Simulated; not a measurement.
**CuO: band structure with r2SCAN**

Crystal: CuO.

```xyz
8
Lattice="-2.3418 1.7113 0.0000 0.8500 0.0000 -5.0579 -2.3418 -5.1339 0.0000" Properties=species:S:1:pos:R:3 pbc="T T T"
Cu   -1.1500   -0.8247   -0.0030
Cu   -3.4919   -2.5360   -0.0030
Cu   -3.0669   -0.8247   -2.5320
Cu   -3.0669   -4.2473   -2.5320
O    -1.6834   -0.2483   -3.7964
O    -1.6834   -3.6709   -3.7964
O    -2.1084    0.3103   -1.2675
O    -2.2756   -3.3602   -1.2432
```

```
Program                             : unnamed code
Task                                : band structure
Functional                          : r2SCAN
Potentials or basis                 : built-in PAW
Cutoff                              : 500 eV (not typed: the program's choice for these potentials)
k mesh                              : 9 × 5 × 5
Occupations                         : fermi-dirac, width 0.05 eV
Spin                                : no spin polarisation
Path                                : [["X", "G", "Y"], ["L", "G", "Z"], ["N", "G", "M"], ["R", "G"]]
Points for each segment of the path : 10
```

```
Pressure               : 1.9 GPa
Largest force          : 2.584 eV/Å
Band gap on the k mesh : none (metal or under the smearing width)
```

Forces on the atoms (eV/Å):
```
Cu  -0.018  0.089 -0.024
Cu  -0.206 -0.552  0.364
Cu  -0.349 -0.203  0.349
Cu  -1.048 -1.311 -1.463
O    0.166  0.360 -0.175
O    0.161  0.490  0.259
O   -0.394 -0.704  0.005
O    1.689  1.831  0.685
```

Stress tensor (GPa, compression positive):
```
0.41 1.35 2.08
1.35 3.02 2.26
2.08 2.26 2.34
```

Levels at the corners of the path, in eV from the Fermi level:
```csv
point,band 46,band 47,band 48,band 49,band 50,band 51,band 52,band 53
X,-1.90,-1.82,-1.74,-0.17,0.05,0.53,0.75,3.67
Γ,-1.75,-1.67,-1.60,0.08,0.22,0.33,0.99,2.01
Y,-1.79,-1.70,-1.60,-0.15,0.22,0.31,0.78,4.01
L,-1.78,-1.71,-1.60,-0.91,-0.78,0.46,0.59,4.80
Γ,-1.75,-1.67,-1.60,0.08,0.22,0.33,0.99,2.01
Z,-1.84,-1.75,-1.46,-0.48,-0.26,-0.11,0.11,5.28
N,-1.77,-1.53,-1.44,-0.44,-0.36,-0.08,0.67,5.00
Γ,-1.75,-1.67,-1.60,0.08,0.22,0.33,0.99,2.01
M,-1.87,-1.48,-1.26,-0.99,-0.80,0.55,0.98,5.09
R,-1.68,-1.58,-1.37,-0.84,-0.08,0.36,1.19,3.50
Γ,-1.75,-1.67,-1.60,0.08,0.22,0.33,0.99,2.01
```

Run time: 91 s on 4 threads of Arm Neoverse V1, on a shared host, peak memory 1 GiB.

Caveat: the run has no spin polarisation; semilocal functionals often make such compounds metallic where correlation or magnetic order opens a gap, which also shifts bond lengths; the PAW data sets come from PBE, with cores solved anew for the run's functional, which leaves a small shift of forces and pressure; forces of over 1 eV/Å show positions far from the minimum, so gaps and moduli don't describe the material at rest. With open d or f shells a metallic result of r2SCAN can be an artefact of self-interaction; +U or a hybrid may open a gap.
